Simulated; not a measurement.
BiPbO2Br (I4mm) from a database of computed structures, relaxed with r2SCAN+rVV10. The symmetry is I4mm (No. 107, tetragonal); a = 3.956 Å, c = 12.898 Å in the conventional setting, 20.19 Å³ an atom. Bi has 4 O at 2.26 Å and 4 Br at 3.40 Å; Pb has 4 O at 2.39 Å and 4 Br at 3.48 Å; Br has 4 Bi at 3.40 Å and 4 Pb at 3.48 Å; O has 2 Bi at 2.26 Å and 2 Pb at 2.39 Å.

The axes x, y and z are those of this cell:
```xyz
5
Lattice="-1.9782 1.9782 6.4488 1.9782 -1.9782 6.4488 1.9782 1.9782 -6.4488" Properties=species:S:1:pos:R:3 pbc="T T T"
Bi    0.0000    0.0000    4.4041
Pb    0.0000    0.0000    8.4188
Br    0.0000    0.0000   12.7927
O     0.0000    1.9782    3.3140
O     1.9782    0.0000    3.3140
```

Unstrained: The PBE gap is indirect, 1.775 eV (k = (0.307, -0.312, 0.312) to Γ), below the direct gap of 2.051 eV at Γ. The r2SCAN gap is indirect, 2.171 eV (k = (0.307, -0.312, 0.312) to Γ), below the direct gap of 2.415 eV at Γ. Meshes: PBE 10×10×10, r2SCAN 10×10×10. Strains are changes of length per length, and xy shears are angles. After each strain the atoms were relaxed again with r2SCAN+rVV10 within the symmetry that the strain leaves, so tilts or polar shifts that break it weren't tested; points keep the names that they have in the unstrained zone. The values are computed, spin-unpolarised, and not measurements.

(1) Apply xy shear, engineering strain (angle) -0.59 %. How far does the gap move, against the unstrained cell?

(2) Apply uniaxial +4.23 % along y, other directions held. How far does the gap move, against the unstrained cell?

## Answers

(1) PBE: the gap goes from 1.775 to 1.774 eV (-0.001 eV); the edges go from (0.307, -0.312, 0.312) → Γ to (0.312, -0.312, 0.307) → Γ. r2SCAN: the gap goes from 2.171 to 2.171 eV (0.000 eV); the edges go from (0.307, -0.312, 0.312) → Γ to (0.312, -0.312, 0.307) → Γ.

(2) PBE: the gap goes from 1.775 to 1.633 eV (-0.142 eV); the edges go from (0.307, -0.312, 0.312) → Γ to (0.302, -0.307, 0.307) → Γ. r2SCAN: the gap goes from 2.171 to 2.009 eV (-0.162 eV); the edges go from (0.307, -0.312, 0.312) → Γ to (0.302, -0.307, 0.307) → Γ.

Spin-orbit coupling is left out; in compounds of Pb, Bi, Tl or Hg it can lower a gap by up to about 1 eV, split its edges or invert the bands.

Where an edge lies off the special points, it is a point of the mesh or the k point where a search put PBE's edge or least direct gap, reused for the other functionals, whose own edges may lie a little apart.

Coordinates of k points refer to the reciprocal vectors of the primitive cell of the runs.

Wall-clock times with 5 atoms in the input: PBE single point (3 runs), 24 to 40 s each; r2SCAN single point (3 runs), 41 to 63 s each. They ran on 4 threads of Arm Neoverse N1. Launch command: `dft run input.yaml --threads 4 --pin off --max-ram 4608MiB --backend cpu --events-out ev --progress --plain --runs-dir out`. Each time covers all that its run computed. The hosts were shared, so the times are rough. The program was a development build.
